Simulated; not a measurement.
# KLiB2H8: a single-point run

The task is a single point on KLiB2H8 that gives the gradients at the nuclei.

Program: an electronic-structure code. Level of theory: DFT, PBE, plane-wave PAW, default files, scalar-relativistic. These are calculated values, not measurements.

## 1. Starting point

Symmetry: Pnma, No. 62, orthorhombic system. Conventional cell: a = 4.179 Å, b = 2.331 Å, c = 7.458 Å, α = 90.00°, β = 90.00°, γ = 90.00°. K (site symmetry m) has 15 H at 1.45 to 1.90 Å and 7 B at 1.79 to 1.81 Å as nearest neighbours. Li (site symmetry m) is surrounded by 8 H at 1.03 to 1.26 Å and 4 B at 1.31 to 1.38 Å. Around B (site symmetry m) lie 4 H at 0.65 Å. H (site symmetry 1) has 1 B at 0.65 Å as nearest neighbours. H (site symmetry m) has 1 B at 0.65 Å as nearest neighbours. Only part of the 10 independent sites is listed.

Coordinates:

```xyz
48
Lattice="4.1791 0.0000 0.0000 0.0000 2.3312 0.0000 0.0000 0.0000 7.4575" Properties=species:S:1:pos:R:3 pbc="T T T"
K     1.4219    0.5828    0.9634
K     3.5114    0.5828    2.7653
K     2.7572    1.7484    6.4941
K     0.6677    1.7484    4.6922
Li    0.7867    0.5828    6.4314
Li    2.8763    0.5828    4.7549
Li    3.3924    1.7484    1.0261
Li    1.3028    1.7484    2.7026
B     1.0282    0.5828    3.3792
B     3.1177    0.5828    0.3495
B     3.1509    1.7484    4.0783
B     1.0614    1.7484    7.1080
B     3.8842    0.5828    5.6856
B     1.7947    0.5828    5.5006
B     0.2949    1.7484    1.7719
B     2.3844    1.7484    1.9569
H     1.3975    1.1048    3.5018
H     3.4870    0.0608    0.2269
H     2.7816    2.2705    3.9557
H     0.6921    1.2264    7.2306
H     2.7816    1.2264    3.9557
H     0.6921    2.2705    7.2306
H     1.3975    0.0608    3.5018
H     3.4870    1.1048    0.2269
H     0.8251    0.5828    2.7655
H     2.9146    0.5828    0.9632
H     3.3540    1.7484    4.6920
H     1.2645    1.7484    6.4943
H     0.5133    0.5828    3.7777
H     2.6028    0.5828    7.4086
H     3.6658    1.7484    3.6798
H     1.5763    1.7484    0.0489
H     4.1376    1.1198    5.9487
H     2.0480    0.0458    5.2375
H     0.0415    2.2854    1.5088
H     2.1311    1.2115    2.2200
H     0.0415    1.2115    1.5088
H     2.1311    2.2854    2.2200
H     4.1376    0.0458    5.9487
H     2.0480    1.1198    5.2375
H     3.2455    0.5828    5.7918
H     1.1559    0.5828    5.3944
H     0.9336    1.7484    1.6657
H     3.0232    1.7484    2.0631
H     3.9912    0.5828    5.0435
H     1.9016    0.5828    6.1427
H     0.1879    1.7484    2.4140
H     2.2775    1.7484    1.3148
```

## 2. Input and run

The input, input.yaml:

```yaml
crystal:
  lattice:
    - [4.17909651, 0.0, 0.0]
    - [0.0, 2.33121942, 0.0]
    - [0.0, 0.0, 7.4575036]
  atoms:
    - { symbol: K, position: [0.340238, 0.25, 0.129191] }
    - { symbol: K, position: [0.840238, 0.25, 0.370809] }
    - { symbol: K, position: [0.659762, 0.75, 0.870809] }
    - { symbol: K, position: [0.159762, 0.75, 0.629191] }
    - { symbol: Li, position: [0.18825, 0.25, 0.862406] }
    - { symbol: Li, position: [0.68825, 0.25, 0.637594] }
    - { symbol: Li, position: [0.81175, 0.75, 0.137594] }
    - { symbol: Li, position: [0.31175, 0.75, 0.362406] }
    - { symbol: B, position: [0.246028, 0.25, 0.453129] }
    - { symbol: B, position: [0.746028, 0.25, 0.046871] }
    - { symbol: B, position: [0.753972, 0.75, 0.546871] }
    - { symbol: B, position: [0.253972, 0.75, 0.953129] }
    - { symbol: B, position: [0.929443, 0.25, 0.762401] }
    - { symbol: B, position: [0.429443, 0.25, 0.737599] }
    - { symbol: B, position: [0.070557, 0.75, 0.237599] }
    - { symbol: B, position: [0.570557, 0.75, 0.262401] }
    - { symbol: H, position: [0.334401, 0.473936, 0.469569] }
    - { symbol: H, position: [0.834401, 0.026064, 0.030431] }
    - { symbol: H, position: [0.665599, 0.973936, 0.530431] }
    - { symbol: H, position: [0.165599, 0.526064, 0.969569] }
    - { symbol: H, position: [0.665599, 0.526064, 0.530431] }
    - { symbol: H, position: [0.165599, 0.973936, 0.969569] }
    - { symbol: H, position: [0.334401, 0.026064, 0.469569] }
    - { symbol: H, position: [0.834401, 0.473936, 0.030431] }
    - { symbol: H, position: [0.197429, 0.25, 0.37084] }
    - { symbol: H, position: [0.697429, 0.25, 0.12916] }
    - { symbol: H, position: [0.802571, 0.75, 0.62916] }
    - { symbol: H, position: [0.302571, 0.75, 0.87084] }
    - { symbol: H, position: [0.122817, 0.25, 0.506563] }
    - { symbol: H, position: [0.622817, 0.25, 0.993437] }
    - { symbol: H, position: [0.877183, 0.75, 0.493437] }
    - { symbol: H, position: [0.377183, 0.75, 0.006563] }
    - { symbol: H, position: [0.99006, 0.480333, 0.797682] }
    - { symbol: H, position: [0.49006, 0.019667, 0.702318] }
    - { symbol: H, position: [0.00994, 0.980333, 0.202318] }
    - { symbol: H, position: [0.50994, 0.519667, 0.297682] }
    - { symbol: H, position: [0.00994, 0.519667, 0.202318] }
    - { symbol: H, position: [0.50994, 0.980333, 0.297682] }
    - { symbol: H, position: [0.99006, 0.019667, 0.797682] }
    - { symbol: H, position: [0.49006, 0.480333, 0.702318] }
    - { symbol: H, position: [0.776601, 0.25, 0.776646] }
    - { symbol: H, position: [0.276601, 0.25, 0.723354] }
    - { symbol: H, position: [0.223399, 0.75, 0.223354] }
    - { symbol: H, position: [0.723399, 0.75, 0.276646] }
    - { symbol: H, position: [0.955028, 0.25, 0.676304] }
    - { symbol: H, position: [0.455028, 0.25, 0.823696] }
    - { symbol: H, position: [0.044972, 0.75, 0.323696] }
    - { symbol: H, position: [0.544972, 0.75, 0.176304] }
kpoints:
  mp_grid: { grid: [4, 6, 2] }
scf:
  occupations: { method: fermi_dirac, width: 0.02 }
  max_iter: 75
hamiltonian:
  xc: pbe
  pseudopotentials: { kind: paw }
output:
  forces: true
  stress: true
  populations: true
  efg:
    quadrupole_moments_barn: { K: 0.0603, Li: -0.0401, B: 0.04059, H: 0.00285783 }
    contact_densities: true
```

Run with:

```
$ dft run input.yaml --threads 1 --pin off --max-ram 2560MiB --backend cpu --events-out ev --progress --plain --runs-dir out
```

**Question.** How will this run end, and is anything wrong with its input?

This run ends as converged. It gives a pressure of 1962 GPa and a largest force of 55.7 eV/Å, which is large; a structure far from rest gives such values too, whatever the setting.

The structure is shrunk by the factor 0.529 between bohr and ångström. The shortest distance in the input is 0.65 Å, between atoms 9 (B) and 25 (H).

The cure: give the lengths in the unit that the input reads.

Run times: of two timed runs behind this (inputs of 48 atoms), the shorter took 17 s of wall time and the longer 64 s, on one thread of AMD EPYC 9R14 (Zen 4). The hosts were shared, and the program was a development build.
